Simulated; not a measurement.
In:

```
In
1.0
    -1.62547    1.62547    2.47370
     1.62547   -1.62547    2.47370
     1.62547    1.62547   -2.47370
In
1
Direct
  0.00000 0.00000 0.00000
```

Base run:

```yaml
Program: an electronic-structure code
Functional: PBE
Potentials_or_basis: all-electron LAPW, scalar-relativistic
Cutoff: 179 eV (chosen from the basis error)
Basis_error_allowed: 0.001 eV/atom
k_mesh: 11 × 11 × 11
Occupations: fermi-dirac, width 0.05 eV
Spin: no spin polarisation
```

Its results: pressure 2.0 GPa.

Problem. After a change of settings the same cell gave: pressure -0.9 GPa. Which change was it?
A. functional from PBE to PBEsol
B. functional from PBE to r2SCAN
C. functional from PBE to LDA

Solution. A.

PBEsol binds more tightly than PBE, so the same cell stands under less pressure.

Timing: 4 timed runs behind this took 6.9 to 7.2 s of wall time each, on one thread of Intel Xeon 6975P-C (Granite Rapids) or Intel Xeon Platinum 8488C (Sapphire Rapids). The hosts were shared, and the program was a development build.
